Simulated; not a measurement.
# InTe: energy and stress against strain

This session takes InTe and sets out to see how energy and stress answer to the strain pattern (0, 0, 0, 1, 0, 0).

Program: an electronic-structure code. Level of theory: DFT PBE, scalar-relativistic, plane waves, PAW. These are calculated values, not measurements.

## 1. Starting point

Symmetry: Fm-3m, No. 225, cubic system. The conventional cell has a = 5.770 Å, b = 5.770 Å, c = 5.770 Å, α = 90.00°, β = 90.00°, γ = 90.00°. Around In (site symmetry m-3m) lie 6 Te at 2.88 Å. Around Te (site symmetry m-3m) lie 6 In at 2.88 Å.

Structure file:

```cif
data_structure
_symmetry_space_group_name_H-M 'Fm-3m'
_symmetry_Int_Tables_number 225
_cell_length_a 5.7700
_cell_length_b 5.7700
_cell_length_c 5.7700
_cell_angle_alpha 90.000
_cell_angle_beta 90.000
_cell_angle_gamma 90.000
_cell_volume 192.10
loop_
_atom_site_label
_atom_site_type_symbol
_atom_site_symmetry_multiplicity
_atom_site_Wyckoff_symbol
_atom_site_fract_x
_atom_site_fract_y
_atom_site_fract_z
_atom_site_occupancy
In1 In 4 a 0.00000 0.00000 0.00000 1
Te1 Te 4 b 0.50000 0.00000 0.00000 1
```

The cell is taken as given, not relaxed at this level.

## 2. Zero of energy

Reference values: F = -12577.7296 eV; pressure 19.39 GPa; largest force 0.000 eV/Å; gap on the mesh none (metal). It was computed beforehand with the settings of the runs below.

## 3. Next: energy and stress against strain

The cell is strained by ε times the Voigt pattern (0, 0, 0, 1, 0, 0) (xx, yy, zz, yz, xz, xy; engineering shear), with fractional coordinates fixed (clamped ions). The stress on the pattern is the sum of the stress components weighted by it, tension positive.

## 4. At ε = -0.0200

File input.yaml:

```yaml
crystal:
  lattice:
    - [0.0, 2.85615, 2.85615]
    - [2.885, -0.02885, 2.885]
    - [2.885, 2.885, -0.02885]
  atoms:
    - { symbol: In, position: [0.0, 0.0, 0.0] }
    - { symbol: Te, position: [0.5, 0.5, 0.5] }
basis:
  ecutwfc: 420
kpoints:
  mp_grid: { grid: [14, 14, 14] }
hamiltonian:
  xc: pbe
scf:
  occupations: { method: gaussian, width: 0.15 }
output:
  forces: true
  stress: true
  eigenvalues: true
```

Run with:

```sh
> dft run input.yaml --threads 1 --pin off --max-ram 1228MiB --backend cpu --events-out ev --progress --plain --runs-dir out
```

## 5. Point ε = 0.0150

Changes to input.yaml since step 4:

```diff
@@ -2,5 +2,5 @@
   lattice:
-    - [0.0, 2.85615, 2.85615]
-    - [2.885, -0.02885, 2.885]
-    - [2.885, 2.885, -0.02885]
+    - [0.0, 2.9066375, 2.9066375]
+    - [2.885, 0.0216375, 2.885]
+    - [2.885, 2.885, 0.0216375]
   atoms:
```

## 6. Point ε = -0.0100

Changes to input.yaml since step 5:

```diff
@@ -2,5 +2,5 @@
   lattice:
-    - [0.0, 2.9066375, 2.9066375]
-    - [2.885, 0.0216375, 2.885]
-    - [2.885, 2.885, 0.0216375]
+    - [0.0, 2.870575, 2.870575]
+    - [2.885, -0.014425, 2.885]
+    - [2.885, 2.885, -0.014425]
   atoms:
```

## 7. At ε = 0.0050

Changes to input.yaml since step 6:

```diff
@@ -2,5 +2,5 @@
   lattice:
-    - [0.0, 2.870575, 2.870575]
-    - [2.885, -0.014425, 2.885]
-    - [2.885, 2.885, -0.014425]
+    - [0.0, 2.8922125, 2.8922125]
+    - [2.885, 0.0072125, 2.885]
+    - [2.885, 2.885, 0.0072125]
   atoms:
```

(Steps that only read results are left out.)

**Question.** What will these runs give? Wanted: slope of the stress at ε = 0, from the points at -0.0100, 0 and 0.0050.

**Answer**, as computed:

```
                                                              quantity  value
slope of the stress at ε = 0, from the points at -0.0100, 0 and 0.0050  5 GPa
```

The slope of the stress at zero strain, 5 GPa, estimates C44 with clamped ions in this Cartesian frame; letting the atoms relax could not make it stiffer. The reference stands under 19.4 GPa, so this is no zero-stress constant. The undisturbed cell stays the lowest of the sampled points. The runs treat Te without spin-orbit coupling.

Time and hardware: 5 of the runs behind this (PBE single point; inputs of 2 atoms) needed 5.8 to 23 s of wall time each (median 23 s), on one thread (processor not recorded). The program was a development build.
